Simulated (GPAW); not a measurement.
A run of GPAW 26.7.0:

File run.py:

```python
from ase.filters import FrechetCellFilter
from ase.io import read, write
from ase.optimize import FIRE
from gpaw import GPAW, PW

atoms = read('POSCAR')

calc = GPAW(mode=PW(600),
            xc='PBE',
            kpts={'size': (7, 7, 4), 'gamma': True},
            occupations={'name': 'fermi-dirac', 'width': 0.05},
            nbands=31,
            convergence={'density': 1e-05, 'forces': 0.0001},
            maxiter=150,
            txt='gpaw.txt')
atoms.calc = calc
opt = FIRE(FrechetCellFilter(atoms), trajectory='relax.traj', logfile='-')
done = opt.run(fmax=0.01, steps=100)
calc.write('gs.gpw')
write('result.traj', atoms)
print('Converged:', done)
print('Cell:', atoms.cell.cellpar().round(4))
print('Volume:', round(atoms.get_volume(), 4))
print(atoms.get_scaled_positions().round(5))
```

POSCAR

```
InAs
1.0
    4.3113997005      0.0000000000      0.0000000000
   -2.1556998503      3.7337816665      0.0000000000
    0.0000000000      0.0000000000      7.0887855800
In As
2 2
Direct
    0.3333333333      0.6666666667      0.0005881400
    0.6666666667      0.3333333333      0.5005881400
    0.3333333333      0.6666666667      0.3749118600
    0.6666666667      0.3333333333      0.8749118600
```

Potentials or basis: GPAW PAW data sets (gpaw-data 1.2.1), pw.

Launch:

```console
$ OMP_NUM_THREADS=1 python run.py
```

Hardware: 1 thread of Arm Neoverse V2, with other jobs on the host.

Q: Estimate the wall time of this run.

A: It took 11 min on 1 thread of Arm Neoverse V2, with other jobs on the host, peak memory 0.37 GiB. Counts: scf iterations 146, plane waves 3841, bands 31, k points 28, ion steps 17.
